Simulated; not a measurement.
Crystal: CdTe.

```
CELL_PARAMETERS angstrom
0.00000 3.20500 3.20500
3.20500 0.00000 3.20500
3.20500 3.20500 0.00000
ATOMIC_POSITIONS crystal
Te 0.75000 0.75000 0.75000
Cd 0.00000 0.00000 0.00000
```

Base run:

* Program: an electronic-structure code
* Functional: r2SCAN
* Potentials or basis: all-electron LAPW, scalar-relativistic
* Cutoff: 260 eV
* Density cutoff: 1039 eV
* Basis error allowed: 0.001 eV/atom
* k mesh: 7 × 7 × 7
* Occupations: fermi-dirac, width 0.05 eV
* Spin: no spin polarisation

Its results: band gap on the k mesh 1.39 eV, direct; pressure 3.2 GPa.

Problem. The run is repeated on the same cell with these changes: functional from r2SCAN to LDA. What comes out?

Solution. Band gap on the k mesh 0.61 eV, direct; pressure 0.0 GPa.

r2SCAN gives the wider gap, since meta-GGAs in the generalised Kohn-Sham scheme recover part of the derivative discontinuity.

Caveats: spin-orbit coupling is left out, which moves the levels of the heavy elements.

Not every run made on this cell is shown here.

Wall times with 2 atoms in the input: LDA band structure, 24 s on one thread of Arm Neoverse V1; r2SCAN band structure, 25 s on one thread of Arm Neoverse V2. This isn't a like-for-like benchmark. The hosts were shared with other jobs. The program was a development build.
